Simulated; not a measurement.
H2Se on a (100) slab of TiB2 (P6/mmm (No. 191)), 9 planes, outer planes B (top) and B (bottom), 1 a cell of 38.2 Å², relaxed and still whole (its atoms last):

```yaml
crystal:
  lattice:
    - [6.00746, 0.00000, 0.00000]
    - [0.00000, 6.36331, 0.00000]
    - [0.00000, 0.00000, 27.12101]
  atoms:
    - { symbol: B, position: [0.50000, 0.25000, 0.29497] }
    - { symbol: B, position: [0.50000, 0.75000, 0.29497] }
    - { symbol: B, position: [0.00000, 0.25000, 0.29497] }
    - { symbol: B, position: [0.00000, 0.75000, 0.29497] }
    - { symbol: Ti, position: [0.25000, 0.00000, 0.32695] }
    - { symbol: Ti, position: [0.25000, 0.50000, 0.32695] }
    - { symbol: Ti, position: [0.75000, 0.00000, 0.32695] }
    - { symbol: Ti, position: [0.75000, 0.50000, 0.32695] }
    - { symbol: B, position: [0.50000, 0.25000, 0.35892] }
    - { symbol: B, position: [0.50000, 0.75000, 0.35892] }
    - { symbol: B, position: [0.00000, 0.25000, 0.35892] }
    - { symbol: B, position: [0.00000, 0.75000, 0.35892] }
    - { symbol: B, position: [0.75000, 0.25000, 0.39089] }
    - { symbol: B, position: [0.75000, 0.75000, 0.39089] }
    - { symbol: B, position: [0.25000, 0.25000, 0.39089] }
    - { symbol: B, position: [0.25000, 0.75000, 0.39089] }
    - { symbol: Ti, position: [0.49977, 0.99948, 0.42363] }
    - { symbol: Ti, position: [0.49972, 0.50061, 0.42363] }
    - { symbol: Ti, position: [0.00008, 0.99966, 0.42333] }
    - { symbol: Ti, position: [0.00003, 0.50028, 0.42329] }
    - { symbol: B, position: [0.75057, 0.25020, 0.45480] }
    - { symbol: B, position: [0.74842, 0.75017, 0.45584] }
    - { symbol: B, position: [0.25049, 0.25030, 0.45509] }
    - { symbol: B, position: [0.25048, 0.74983, 0.45604] }
    - { symbol: B, position: [0.00100, 0.25003, 0.48659] }
    - { symbol: B, position: [0.99875, 0.74963, 0.48775] }
    - { symbol: B, position: [0.50107, 0.25097, 0.48707] }
    - { symbol: B, position: [0.49862, 0.75021, 0.48953] }
    - { symbol: Ti, position: [0.75359, 0.00497, 0.52084] }
    - { symbol: Ti, position: [0.75290, 0.49558, 0.52088] }
    - { symbol: Ti, position: [0.24896, 0.00315, 0.52160] }
    - { symbol: Ti, position: [0.24810, 0.49687, 0.52151] }
    - { symbol: B, position: [0.00043, 0.25002, 0.54838] }
    - { symbol: B, position: [0.99920, 0.74911, 0.54982] }
    - { symbol: B, position: [0.50346, 0.24908, 0.54920] }
    - { symbol: B, position: [0.51740, 0.75003, 0.55207] }
    - { symbol: Se, position: [0.40642, 0.74159, 0.62178] }
    - { symbol: H, position: [0.61608, 0.80685, 0.65017] }
    - { symbol: H, position: [0.31604, 0.96176, 0.62550] }
```

Method: DFT PBE+D3(BJ), scalar-relativistic, plane waves, PAW. Cutoff 420 eV; k points 3×3×1 on the computed 39-atom cell (Γ-centred); Gaussian smearing, width 0.10 eV; no spin polarisation. A dipole correction removes the field between periodic images along c.

It binds with 0.94 eV a molecule against the clean slab and the free molecule (no zero-point or thermal terms); its shortest contact is Se–B 2.00 Å. Take first-order desorption with no barrier to adsorption, no reaction on the face and an assumed prefactor of 10^13 s⁻¹.

(1) How long does a molecule stay at 473 K?

(2) Where does its peak lie in a desorption experiment heated at 2 K/s?

(3) Is this physisorption or chemisorption?

The molecule may also break up before it leaves, which wasn't tried.

## Answers

(1) τ = ν⁻¹·exp(E/k_BT) with k_BT = 0.0408 eV: E/k_BT = 23.1, so τ ≈ 1×10^-3 s. At about one hit a site a second (10⁻⁶ mbar) the coverage is near τ × 1 s⁻¹, so a layer needs roughly 1×10^-3 mbar.

(2) The peak obeys E/(k_B·T_p²) = (ν/β)·exp(−E/k_BT_p). Solving gives T_p ≈ 345 K (E/k_BT_p = 31.6). An error of 0.1 eV in E moves it by about 37 K, and larger molecules have larger prefactors, which lowers it.

(3) The tightest contact, Se–B 2.01 Å, is 0.98 times the sum of covalent radii, and deformation and lateral interaction add up to +0.14 eV. This is chemisorption.

Wall-clock times, where recorded: PBE+D3(BJ) cell relaxation (3 atoms), 9.6 s; PBE+D3(BJ) single point (3 runs, 3 to 39 atoms), 3.5 to 37 s each; PBE+D3(BJ) relaxation (4 runs, 3 to 39 atoms), 12 s to 24 min each. They ran on 4 threads of Arm Neoverse V1 or Intel Xeon 6975P-C (Granite Rapids). Launch command of the longest: `dft run input.yaml --threads 4 --pin off --max-ram 10240MiB --backend cpu --events-out ev --progress --plain --runs-dir out`. This isn't a like-for-like benchmark. The hosts were shared with other jobs. The program was a development build.
